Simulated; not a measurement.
# CrPbO3 (Pm-3m): relaxation of cell and atoms with PBEsol

Aim: the relaxation of cell and atoms of CrPbO3 with PBEsol.

Program: an electronic-structure code. These are calculated values, not measurements. Logs are shortened: lines on timing, memory, paths and dates and some standing lists are left out, and cuts for length are marked.

### Step 1. The structure

The structure is cubic, space group Pm-3m (No. 221). The conventional cell has a = 3.917 Å, b = 3.917 Å, c = 3.917 Å, α = 90.00°, β = 90.00°, γ = 90.00°. Pb (site symmetry m-3m) has 12 O at 2.77 Å as nearest neighbours. Cr (site symmetry m-3m) is surrounded by 6 O at 1.96 Å. O (site symmetry 4/mmm) is surrounded by 2 Cr at 1.96 Å.

The cell is a database's computed one.

### Step 2. Relaxation of cell and atoms, PBEsol, collinear spin, ferromagnetic start

input.yaml

```yaml
crystal:
  lattice:
    - [3.917057, 0.0, 0.0]
    - [0.0, 3.917057, 0.0]
    - [0.0, 0.0, 3.917057]
  atoms:
    - { symbol: Pb, position: [0.5, 0.5, 0.5] }
    - { symbol: Cr, position: [0.0, 0.0, 0.0], spin: 3.0 }
    - { symbol: O, position: [0.5, 0.0, 0.0] }
    - { symbol: O, position: [0.0, 0.5, 0.0] }
    - { symbol: O, position: [0.0, 0.0, 0.5] }
hamiltonian:
  xc: pbesol
  pseudopotentials: { kind: paw }
magnetization:
  spin_polarized: true
kpoints:
  mp_grid: { grid: [7, 7, 7] }
scf:
  occupations: { method: fermi_dirac, width: 0.05 }
output:
  forces: true
  stress: true
  eigenvalues: true
relax:
  f_tol: 0.01
  max_steps: 40
  cell: { stress_tol: 0.05 }
```

Potentials or basis: built-in PAW.

Launch:

```
dft run input.yaml --threads 2 --pin off --max-ram 5632MiB --backend cpu --events-out ev --progress --plain --runs-dir out
```

Log:

```text
Warning: RAYON_NUM_THREADS=2 ignored (pool sized by the plan → 2); use --threads N
Engine: dft, aarch64-unknown-linux-gnu
Pseudopotentials: kind: paw
Pseudopotential: Pb, paw, valence charge 14, recommended cutoff 420 eV (normal), Pb.paw
Pseudopotential: Cr, paw, valence charge 14, recommended cutoff 420 eV (normal), Cr.paw
Pseudopotential: O, paw, valence charge 6, recommended cutoff 420 eV (normal), O.paw
Functional definition: PBEsol
  exchange = pbesol_x
  correlation = pbesol_c
Crystal: 5 atoms, lattice volume = 60.101 Å³
Basis set: ecut = 420 eV, 1189 PW (Γ), exchange–correlation on 54×54×54 points (8 copies of the dense FFT grid, shifted against one another)
Bands: 30, of which v1, the nominal top of the filled ones, is band 23 counted from 1 (22 counted from 0)
Symmetry: 48 space group operations
Space group: Pm-3m (ITA 221), of the structure as read, at distance tolerance 3.9e-5 Å
Magnetic group: BNS 221.92 (UNI 1594), of the structure as read, at distance tolerance 3.9e-5 Å
k-points: 20 of 343
Non-local potential: Pb, projectors of the file, l = 0: 2, l = 1: 2, l = 2: 2, l = 3: 2
Non-local potential: Cr, projectors of the file, l = 0: 3, l = 1: 2, l = 2: 3, l = 3: 1
Non-local potential: O, projectors of the file, l = 0: 2, l = 1: 2, l = 2: 1
PAW form: soft (Blöchl's): semilocal exchange-correlation on the pseudo side does not see the compensation charge
PAW frozen core: Pb, regenerated for the run's functional, and the local potential with it (the file was generated under x = pbe(κ = 0.804, μ = 0.2195149727645171), c = pbe(β = 0.06672455060314922))
PAW frozen core: Cr, regenerated for the run's functional, and the local potential with it (the file was generated under x = pbe(κ = 0.804, μ = 0.2195149727645171), c = pbe(β = 0.06672455060314922))
PAW frozen core: O, regenerated for the run's functional, and the local potential with it (the file was generated under x = pbe(κ = 0.804, μ = 0.2195149727645171), c = pbe(β = 0.06672455060314922))
PAW one-centre angular grid: Pb, 590 points (default); XC on 64 Gauss nodes
PAW one-centre angular grid: Cr, 590 points (default); XC on 64 Gauss nodes
PAW one-centre angular grid: O, 110 points (default); XC on 64 Gauss nodes
Initial density: superposition of atomic densities (chi_scale 0.1, normalization cell, long waves kept (reshape's long-wave potential 0.00 eV rms))
Starting moments: Σ|m| = 3 μB on 1 of 5 sites
Initial wavefunctions: pseudopotential atomic-orbital guess
Functional: x = pbesol(κ = 0.804, μ = 0.12345679012345678), c = pbesol(β = 0.046)
iter 1 solved again at ethr=2.53e-3 eV; its pass at ethr=3.10e-3 eV (dr2=1.17e0 eV) is discarded
SCF iter   1: F=—  HF=-16786.832454 eV  |F-HF|=—  |Δ(HF+E_count)|=         —  Δρ=3.06e-2 (↑3.06e-2 ↓2.79e-2)  dr2=1.16e0  dr2_m=1.98e-1  M=2.000 μB ∫|m|=2.555 μB  β_m=0.30  ethr=2.53e-3  ⟨swp⟩=1.0  Hψ=6106  notcnv=0
Mixer restart at iter 1: flushing history
preconditioner: auto → Kerker (q_TF=auto, 2.609 Å⁻¹)  [metal: Δε(μ)=0.033 eV  Ē_g=12.669 eV  σ=0.050 eV  W_gap=0.16  n_scr=18 (ndim 8)  ℏωp=29.5 eV  f_vac=0.000  D(μ)=4.04/eV (n_scr^D=32)]
[... 109 lines left out ...]
SCF converged after 7 iterations
Magnetization: 1.9991 μB (23.9996 up, 22.0004 down)
Absolute magnetization: 2.1467 μB (∫|ρ↑−ρ↓|, with the PAW one-centre terms)
Spin contamination: 0.0636 ħ² per cell (⟨S²⟩ above its minimum at these occupations)
Per-site moments (μB) at R_I (Å): [(-0.009327199793179735, 1.1162374969012665), (1.6474066673772207, 0.7892991034735835), (-0.006886410580104501, 0.7892991034735835), (-0.006886410580104767, 0.7892991034735835), (-0.0068864105801046405, 0.7892991034735835)]
Free energy (F): -16786.892868 eV
Harris-Foulkes:  -16786.892868 eV  (|F-HF|=2.55e-11)
Internal energy: -16786.863660 eV  (E = F + TS)
E sigma→0 (E₀):  -16786.878264 eV
Entropy (-TS):   -0.029208 eV (-5.842 meV/atom)
Fermi energy:    12.737085 eV
--- Per-component energies (eV) ---
  E_band       = -181.879357
  E_kinetic    = 1150.819717
  E_local      = -3198.578671  (includes V_loc(G=0)·N_el)
  E_nonlocal   = 575.941756
  E_hartree    = 1275.597462
  E_xc         = -577.186113
  E_vxc        = -591.897912  (∫ρ·V_xc dr)
  E_paw        = -11873.325973  (= ΣΔE_a)
  E_vpaw       = -669.366911  (= ΣTr[D̂ρ^β])
  E_aug_tail   = 0.007929  (compensation charges beyond the density's cutoff)
  E_ewald      = -4140.467747
  E_core_change = 0.327980  (= ΣΔE_core)
  E_smearing   = -0.029208  (= −TS)
  E_closure    = -0.000000  (closes the sum)
  Σ components = -16786.892868   (vs F -16786.892868, Δ=0.00e0)
--- Forces (eV/Å), atoms counted from 1 ---
  atom   1  Pb     0.00000000     0.00000000     0.00000000
  atom   2  Cr    -0.00000000    -0.00000000     0.00000000
  atom   3  O     -0.00000000     0.00000000     0.00000000
  atom   4  O     -0.00000000     0.00000000    -0.00000000
  atom   5  O      0.00000000     0.00000000     0.00000000
  max |Σ_I F_I| component: 2.41e-29 eV/Å
--- Stress (GPa, compression-positive) ---
       -0.008695      -0.000000       0.000000
       -0.000000      -0.008695      -0.000000
        0.000000      -0.000000      -0.008695
  P = ⅓ Tr σ = -0.0087 GPa (-0.087 kbar)
--- Band table (eV; the first three rows and the last of 40) ---
  k-point 0 ↑: bands = ["-60.6594", "-32.0962", "-32.0962", "-32.0962", "-6.8938", "-5.2946", "-5.2946", "-3.4329", "-3.4329", "-3.4329", "-3.2995", "-3.2995", "6.2263", "7.0642", "7.0642", "7.0642", "10.0912", "10.0912", "10.0912", "10.5671", "10.5671", "10.5671", "10.8325", "10.8325", "10.8325", "13.0815", "13.0815", "20.1359", "20.1359", "20.1359"]
  k-point 1 ↑: bands = ["-60.6594", "-32.0987", "-32.0961", "-32.0961", "-6.7881", "-5.2937", "-5.2568", "-3.4464", "-3.4464", "-3.4319", "-3.3466", "-3.2946", "5.5359", "7.1538", "7.1538", "7.4949", "9.5909", "9.5909", "10.0456", "10.2153", "10.4583", "10.4583", "10.8314", "11.5130", "11.5130", "13.0812", "13.8232", "18.7328", "19.8513", "19.8513"]
  k-point 2 ↑: bands = ["-60.6593", "-32.1041", "-32.0957", "-32.0957", "-6.5167", "-5.3219", "-5.1643", "-3.4764", "-3.4764", "-3.4600", "-3.4295", "-3.2856", "4.8312", "7.0327", "7.3985", "7.3985", "8.8905", "8.8905", "9.9518", "10.5434", "10.5434", "10.7546", "10.8291", "12.2637", "12.2637", "13.0808", "14.8470", "16.7736", "19.2574", "19.2574"]
  k-point 19 ↓: bands = ["-58.5540", "-30.0579", "-30.0579", "-30.0579", "-5.4223", "-5.3441", "-5.3441", "-3.3849", "-3.3849", "-3.1073", "-3.0858", "-3.0858", "5.1415", "5.9511", "6.0268", "6.0268", "6.9651", "6.9651", "7.4893", "11.2763", "11.2763", "11.3035", "14.7145", "14.7763", "14.7763", "18.1194", "18.1194", "18.6787", "19.0585", "19.0585"]
--- Relaxed structure (5 steps of the walk, 5 accepted, 2 SCFs on fresh bases) ---
  F+E_penalty+E_count = -16786.89286813 eV   max|allowed force component| = 1.621e-29 eV/Å   (the final SCF, on the basis selected at the relaxed cell)
  cell:  # Å, volume = 56.0458 Å³
    - [3.8269047441143442, -1.478552467722284e-33, 7.7037197775489426e-34]
    - [-1.2217618084706527e-33, 3.8269047441143442, 0.0]
    - [7.7037197775489426e-34, 0.0, 3.8269047441143442]
  atoms:
    - { symbol: Pb, position: [0.5, 0.5, 0.5] }
    - { symbol: Cr, position: [1.9667111756462566e-35, 2.5608218462393563e-37, -9.218958635971439e-37] }
    - { symbol: O, position: [0.5, -1.0243287371297666e-36, -1.946224600904318e-36] }
    - { symbol: O, position: [1.9667111756306038e-35, 0.5, 6.145972424185914e-37] }
    - { symbol: O, position: [1.9667111756466297e-35, -1.0243287371835537e-36, 0.5] }
```

Wall time 23 s (2 threads of Arm Neoverse V1, shared host); peak memory 0.39 GiB.

What came out:

```
Free energy                            : -16786.8929 eV
Relaxed volume                         : 11.21 Å³/atom
Relaxed cell                           : a = 3.827 Å, b = 3.827 Å, c = 3.827 Å, α = 90.00°, β = 90.00°, γ = 90.00°
Space group after relaxing (to 0.05 Å) : Pm-3m (No. 221)
Energy gained by relaxing              : 31.9 meV/atom
Ionic steps                            : 7
Pressure after relaxing                : 0.0 GPa
Band gap on the k mesh                 : none (metal or under the smearing width)
Net moment                             : 2.00 μB per cell
Absolute moment                        : 2.15 μB per cell
Site moments                           : Pb -0.01; Cr +1.65; O -0.01 μB
```

Step by step:
```
step  energy change (eV)  largest force (eV/Å)  volume (Å³)
   1              0.0000                0.0000        60.10
   2             -0.1679                0.0000        56.57
   3             -0.1719                0.0000        56.11
   4             -0.1717                0.0000        56.16
   5             -0.1596                0.0000        56.16
   6             -0.1602                0.0000        56.05
   7             -0.1595                0.0000        56.05
```

Final structure:
```yaml
crystal:
  lattice:
    - [3.82690, 0.00000, 0.00000]
    - [0.00000, 3.82690, 0.00000]
    - [0.00000, 0.00000, 3.82690]
  atoms:
    - { symbol: Pb, position: [0.50000, 0.50000, 0.50000] }
    - { symbol: Cr, position: [0.00000, 0.00000, 0.00000] }
    - { symbol: O, position: [0.50000, 0.00000, 0.00000] }
    - { symbol: O, position: [0.00000, 0.50000, 0.00000] }
    - { symbol: O, position: [0.00000, 0.00000, 0.50000] }
```

Levels at points of the mesh, in eV from the Fermi level:
Spin up:
```csv
k point,band 20,band 21,band 22,band 23,band 24,band 25,band 26,band 27,band 28,band 29
"(0.00, 0.00, 0.00)",-2.17,-2.17,-2.17,-1.90,-1.90,-1.90,0.34,0.34,7.40,7.40
```
Spin down:
```
           k point  band 19  band 20  band 21  band 22  band 23  band 24  band 25  band 26
(0.00, 0.00, 0.00)    -2.61    -2.18    -2.18    -2.18     0.25     0.25     0.25     1.60
```

Caveat: the plane-wave basis is chosen anew once the cell has moved, so the energies of steps on either side of that aren't comparable; the pressure holds a Pulay correction of +0.7 GPa for the finite cutoff; a cell with one magnetic atom can't hold antiferromagnetic order, which such compounds often take; semilocal functionals often make such compounds metallic where correlation or magnetic order opens a gap, which also shifts bond lengths; the PAW data sets come from PBE, with cores solved anew for the run's functional, which leaves a small shift of forces and pressure. With open d or f shells a metallic result of PBEsol can be an artefact of self-interaction; +U or a hybrid may open a gap.
